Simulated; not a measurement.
## SnH₈N₂Cl₆: which input changes reach the field gradients?

Cell: a structure deposited in the COD, its atoms then relaxed with PBE in this cell.

Space group Fm-3m (No. 225); a = 10.0640 Å.

| site | Wyckoff | site symmetry | x | y | z |
| --- | --- | --- | --- | --- | --- |
| Sn | 4a | m-3m | 0.0000 | 0.0000 | 0.0000 |
| H | 32f | .3m | 0.3092 | 0.3092 | 0.3092 |
| N | 8c | -43m | 0.2500 | 0.2500 | 0.2500 |
| Cl | 24e | 4m.m | 0.5000 | 0.2449 | 0.5000 |

One atom of each set is listed; the run and its k-mesh use a cell of 17 atoms with edges of 7.12, 7.12, 7.12 Å.

Reference run. Method: Kohn–Sham DFT, PBE, plane waves and PAW, scalar-relativistic, 420 eV cutoff, Γ-centred 5×5×5 k-points, Fermi–Dirac smearing 0.02 eV.

It gives V_zz (10²¹ V/m²) Cl 17.01 (η 0.00), H 3.04 (η 0.00), among others. Each of these runs changes the input as listed (caps on SCF iterations aside):

A. scf.mixing.algorithm: not typed → anderson; scf.mixing.beta: not typed → 0.2; scf.occupations.width: 0.02 → not typed; scf.occupations.method: fermi_dirac → tetrahedron
B. hamiltonian.xc: pbe → pbesol

**Question.** Which of these changes matter for the gradients?

**Answer.** 

| run | Cl V_zz (η) | H V_zz (η) | largest change of a gradient tensor, all atoms | note |
| --- | --- | --- | --- | --- |
| A | 17.01 (0.00) | 3.04 (0.00) | 0.00 | converged |
| B | 16.95 (0.00) | 3.09 (0.00) | 0.05 | converged |

Run B moves them most, on Cl (V_zz from 17.01 to 16.95); against its own size the tensor moves most on H among sites above 0.3 (by 0.05, V_zz from 3.04 to 3.09).

On the reference run: Without spin–orbit coupling (the program notes it for Sn) the gradients can shift by some per cent, and by up to a factor of two, as the program warns. The lattice is static: at room temperature ammonium may turn and average the couplings of its hydrogen.

Cost: 3 timed runs behind this (inputs of 17 atoms) needed 12 to 28 s of wall time each, on one thread of Arm Neoverse V1. Launch command: `dft run input.yaml --threads 1 --pin off --max-ram 3072MiB --backend cpu --events-out ev --progress --plain --runs-dir out`. The hosts were shared, and the program was a development build.
